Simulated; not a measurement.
## H4NF: gradients before and after relaxing the atoms

Start: a COD entry, atoms as given.

Space group P6_3mc (No. 186); a = 4.4360, c = 7.1580 Å, γ = 120.00°.

```
site  Wyckoff  site symmetry       x       y       z
  H1       2b            3m.  0.3333  0.6667  0.2308
  H3       6c            .m.  0.4583  0.5417  0.4214
   N       2b            3m.  0.3333  0.6667  0.3735
   F       2b            3m.  0.3333  0.6667  0.0000
```

One atom of each set is listed.

Method: Kohn–Sham DFT, PBE, plane waves and PAW, scalar-relativistic, 420 eV cutoff, Γ-centred 5×5×3 k-points, Fermi–Dirac smearing 0.02 eV.

The largest force at the start is 1.2 eV/Å. Relaxing the ions at fixed cell moves them by 0.033 Å at most (atom 5, H) and 0.027 Å rms.

```tsv
site	moved (Å)	first shell before	first shell after	V_zz before (10²¹ V/m²)	η before
H1	0.025	1 N at 1.02 Å	1 N at 1.05 Å	2.87	0.00
H3	0.033	1 N at 1.02 Å	1 N at 1.05 Å	2.96	0.00
N	0.006	4 H at 1.02 Å	4 H at 1.05 Å	-0.17	0.00
F	0.017	4 N at 2.67–2.72 Å; also 4 H at 1.65–1.70 Å	4 N at 2.70–2.71 Å; also 4 H at 1.64–1.66 Å	0.098	0.00
```

Task: What are V_zz and η after the relaxation?

Result: 

```csv
site,V_zz after,η after,change of V_zz
H1,2.26,0.00,-0.61
H3,2.31,0.00,-0.65
N,-0.061,0.00,+0.11
F,-0.023,0.00,-0.12
```

The largest change of V_zz is on H3, from 2.96 to 2.31. In per cent, |V_zz| changes by -22 to -21 on H (all sites that start above 0.5). V_zz changes sign on F (same axis). The bonds to hydrogen get longer (H–N from 1.02 to 1.05 Å), and the gradient at hydrogen falls steeply with it.

The lattice is static: at room temperature ammonium may turn and average the couplings of its hydrogen.
Before: At this cell the principal stresses reach 5 GPa in size with PBE, which can matter for small gradients.

Of two timed runs behind this (inputs of 12 atoms), the shorter took 6.6 s of wall time and the longer 13 s, on one thread of Intel Xeon Platinum 8488C (Sapphire Rapids). Launch command: `dft run input.yaml --threads 1 --pin off --max-ram 2560MiB --backend cpu --events-out ev --progress --plain --runs-dir out`. The hosts were shared, and the program was a development build.
